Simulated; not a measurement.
**Will it converge? MnO2**

System: MnO2, a measured crystal structure (space group P4_2/mnm); the cell holds 6 atoms. Source: COD entry 1514232; the sample's temperature and pressure aren't taken into account, and it need not be the stable phase.

```
Mn O
1.0
     4.39500    0.00000    0.00000
     0.00000    4.39500    0.00000
     0.00000    0.00000    2.86000
Mn O
2 4
Direct
  0.00000 0.00000 0.00000
  0.50000 0.50000 0.50000
  0.30300 0.30300 0.00000
  0.19700 0.80300 0.50000
  0.69700 0.69700 0.00000
  0.80300 0.19700 0.50000
```

Site labels below count the atoms in this order, from 1.

All numbers below come from DFT, r2SCAN, PAW, plane waves, scalar-relativistic.

- Plane-wave cutoff: 500 eV
- k-point mesh: 5×5×8 (Γ-centred)
- Occupations: Fermi–Dirac smearing, 0.1 eV
- Valence electrons: 54
- Spin: collinear, starting moments Mn1 4.50, Mn2 4.50 μB

Site moments are integrals over atomic spheres and don't add up to the total.

The starting density is a sum of atomic densities. β is the mixing step of the charge; the magnetisation has a step of its own, which the program sets unless it is named.

A semilocal functional without U tends to delocalise d and f electrons, and can give a metal where the real compound is an insulator. Gaps of semilocal functionals run low against measured ones. Only one magnetic start was run, with no search, so the state need not be the lowest.

Default run: converged in 17 iterations, ferromagnetic, site moments Mn1 2.49, Mn2 2.49 μB, total 6.00 μB per cell, a gap of 0.26 eV on the k-mesh. The search for lower states is off, and runs that name a mixer don't switch to direct minimisation.

Task: Change to Broyden, β 0.5, history 3, no preconditioner (limit 70 iterations). Does it converge, and to what?

Result: Converged in 17 iterations: the same free energy.

Task: Change to iteration limit 15. Does it converge, and to what?

Result: Not converged after 15 iterations. The density has nearly settled (residual 2.3e-07 eV after 15 iterations), but the on-site occupations lag behind it.

Task: What happens with k-point mesh 3x3x4 (limit 70 iterations)?

Result: Converged in 18 iterations: free energy shifted by +2.0 meV/atom, forces change by up to 0.005 eV/Å, pressure 0.2 GPa against 0.1.

Task: Change to linear mixing, β 1.0, Kerker (limit 70 iterations). Does it converge, and to what?

Result: Not converged after 70 iterations. The run falls into a cycle of 2 steps and the residual stays around 2e+03 eV: the energy estimate swings by 470 eV, as each step overshoots and the next one undoes it.

Command:
```sh
dft run input.yaml --threads 2 --pin off --max-ram 5120MiB --backend cpu --events-out ev --progress --plain --runs-dir out
```

Machine: 2 threads of Arm Neoverse V1, on a shared host.

Task: Estimate the wall time and peak memory of the default run on this machine.

Result: 23 s, 0.55 GiB (17 iterations, 30 k-points after symmetry).
